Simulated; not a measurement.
# ThMn2Si2 (ThCr2Si2-type structure)

**What was measured.** A cell as deposited of tetragonal ThMn2Si2 (space group I4/mmm), temperature not stated, from the Crystallography Open Database (1975), has a, c = 3.998, 10.445 Å and 16.70 Å³/atom.

Computed with an electronic-structure code (plane waves, PAW, 420 eV cutoff): PBE, scalar-relativistic, collinear spin, 10×10×5 k-mesh, Gaussian smearing of 0.05 eV; PAW files: the program's generated set soft_2.

```cif
data_structure
_symmetry_space_group_name_H-M 'P 1'
_symmetry_Int_Tables_number 1
_cell_length_a 3.9822
_cell_length_b 3.9822
_cell_length_c 11.8430
_cell_angle_alpha 70.351
_cell_angle_beta 70.351
_cell_angle_gamma 90.000
_cell_volume 165.22
loop_
_atom_site_label
_atom_site_type_symbol
_atom_site_fract_x
_atom_site_fract_y
_atom_site_fract_z
_atom_site_occupancy
Th1 Th 0.00000 0.00000 0.00000 1
Mn1 Mn 0.75000 0.25000 0.75000 1
Mn2 Mn 0.25000 0.75000 0.75000 1
Si1 Si 0.37563 0.37563 0.62437 1
Si2 Si 0.62437 0.62437 0.37563 1
Th2 Th 0.00000 0.00000 0.50000 1
Mn3 Mn 0.75000 0.25000 0.25000 1
Mn4 Mn 0.25000 0.75000 0.25000 1
Si3 Si 0.37563 0.37563 0.12437 1
Si4 Si 0.62437 0.62437 0.87563 1
```

The start was a prototype's sites filled with these elements; the Crystallography Open Database holds the compound in this structure.

Magnetic state: antiferromagnetic, site spin moments Mn 1.76, -1.76; Si -0.05, 0.05 μB.

The cell above was scaled in volume, and shape and atoms were relaxed at each volume within its symmetry. Energies are counted from the cell above.

The cell is relaxed to zero pressure at this level.

```csv
V (Å³/atom),ΔE (meV/atom),P from the stress (GPa)
16.191,3.09,3.05
16.522,0.00,-0.01
16.852,2.88,-2.75
17.182,11.11,-5.21
17.678,32.30,-8.41
18.174,62.61,-11.10
```

Q: Do the energies and the pressures agree? Compare −ΔE/ΔV between neighbouring points (1 meV/Å³ = 0.1602 GPa) with the mean of their pressures.

A: 
```
interval (Å³/atom)  −ΔE/ΔV (GPa)  mean P (GPa)
    16.19 to 16.52           1.5           1.5
    16.52 to 16.85          -1.4          -1.4
    16.85 to 17.18          -4.0          -4.0
    17.18 to 17.68          -6.8          -6.8
    17.68 to 18.17          -9.8          -9.8
```
They differ by 0.04 GPa at most.

Q: What do the two routes give for V0, B0 and B0′?

A: A third-order Birch–Murnaghan fit of the energies: V0 = 16.52 Å³/atom, B0 = 145 GPa, B0′ = 4.6. A polynomial of P in ln V, with B = −dP/d ln V at P = 0: V0 = 16.52 Å³/atom, B0 = 145 GPa, B0′ = 4.4.

The largest spin moment goes from 1.72 to 1.93 μB along the curve.

Gaps on the mesh from the smallest volume to the largest (eV): metal, metal, metal, 0.01, metal, metal.

B0·V0 = 145.0 GPa × 16.52 Å³ = 14.95 eV/atom sets the scale: near the minimum ΔE ≈ ½ B0 V0 x², with x = V/V0 − 1, and a pressure of 1.4 GPa squeezes the volume by about 1 %. At the ends of the curve: x = −2.0 % predicts 3.0 meV/atom and the run gives 3.1; x = +10.0 % predicts 74.8 meV/atom and the run gives 62.6. The lopsidedness is anharmonic: atoms resist being pushed together more than being pulled apart.

The site moments grow with the volume, as the open shell mixes less with its neighbours.

**Against experiment.** PBE gives 3.982, 10.418 Å and 16.52 Å³/atom, −1.0 % in volume (−0.3 % in length) from the database's cell. PBE more often overestimates volumes; a smaller cell is partly the thermal expansion and zero-point motion that the static lattice lacks, roughly 0.5 to 1.3 % in volume at 300 K (room temperature assumed) by Grüneisen's rule, γ·3k_BT/(B0·V0) with γ of 1 to 2.5.

For elements this heavy, spin–orbit coupling would shift levels and gaps; it isn't included here. The run wasn't fully tested for a lower electronic state. Site moments are of spin, integrated over atomic spheres.

Time and hardware: 6 of the runs behind this (inputs of 10 atoms) needed 1.9 to 4.1 min of wall time each (median 2.3 min), on 4 threads of Arm Neoverse V2. Launch command: `dft run input.yaml --threads 4 --pin off --max-ram 8192MiB --backend cpu --events-out ev --progress --plain --runs-dir out`. The hosts were shared, and the program was a development build.
